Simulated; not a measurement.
Starting structure, OH put at a top Ta site (TaN, P6/mmm (No. 191), (1 0 0) face):

```xyz
14
Lattice="2.9036 0.0000 0.0000 0.0000 5.2051 0.0000 0.0000 0.0000 27.3929" Properties=species:S:1:pos:R:3 pbc="T T T"
Ta    0.0000    2.6025    8.5000
N     0.0000    0.0000    8.5000
Ta    1.4518    0.0000   10.0026
N     0.0000    1.3013   10.7539
N     0.0000    3.9038   10.7539
Ta    1.4518    2.6025   11.5052
Ta    0.0000    0.0000   13.2310
N     0.0000    2.6025   13.0370
Ta    1.4518    2.6025   14.5262
N     0.0000    3.8922   15.3603
N     0.0000    1.3129   15.3603
Ta    1.4518    0.0000   15.8846
O     1.4518    0.0000   18.2446
H     1.8289   -0.1333   19.1246
```

Theory: DFT PBEsol, scalar-relativistic, plane waves, PAW. Plane waves to 420 eV, a k mesh through Γ of 10×6×1 on the computed 14-atom cell and Gaussian smearing (0.10 eV); no spin polarisation. A dipole correction removes the field between periodic images along c.

Atoms 1, 2, 3, 4, 5, 6 (counted from 1) are held. The cell is fixed. Force threshold 0.03 eV/Å.

**Question.** Where does it end?

**Answer.** The energy falls by 3.043 eV in 19 steps, to:

```xyz
14
Lattice="2.9036 0.0000 0.0000 0.0000 5.2051 0.0000 0.0000 0.0000 27.3929" Properties=species:S:1:pos:R:3 pbc="T T T"
Ta    0.0000    2.6025    8.5000
N     0.0000    0.0000    8.5000
Ta    1.4518    0.0000   10.0026
N     0.0000    1.3013   10.7539
N     0.0000    3.9038   10.7539
Ta    1.4518    2.6025   11.5052
Ta   -0.0039    0.1129   12.9037
N     0.0007    2.1661   13.0550
Ta    1.4559    2.7939   14.4709
N     0.0086    4.3569   14.7757
N     0.0158    1.7431   15.6737
Ta    1.4565    0.2668   15.8398
O     1.5925   -0.3367   17.6625
H     2.4356   -0.5100   18.1324
```

The end is the local minimum or symmetric point that this start leads to. The slab is only 7.5 Å thick, so the energy isn't converged with thickness.

Spin–orbit coupling is left out, which can shift energies with elements as heavy as these. Spin polarisation was left out, and a magnetic state may lie lower.

The reference crystal is a form of TaN, which isn't its usual structure.

Cost: 1 run of about 33 core-minutes, on AMD EPYC 7R43 (Zen 3) (shared hosts).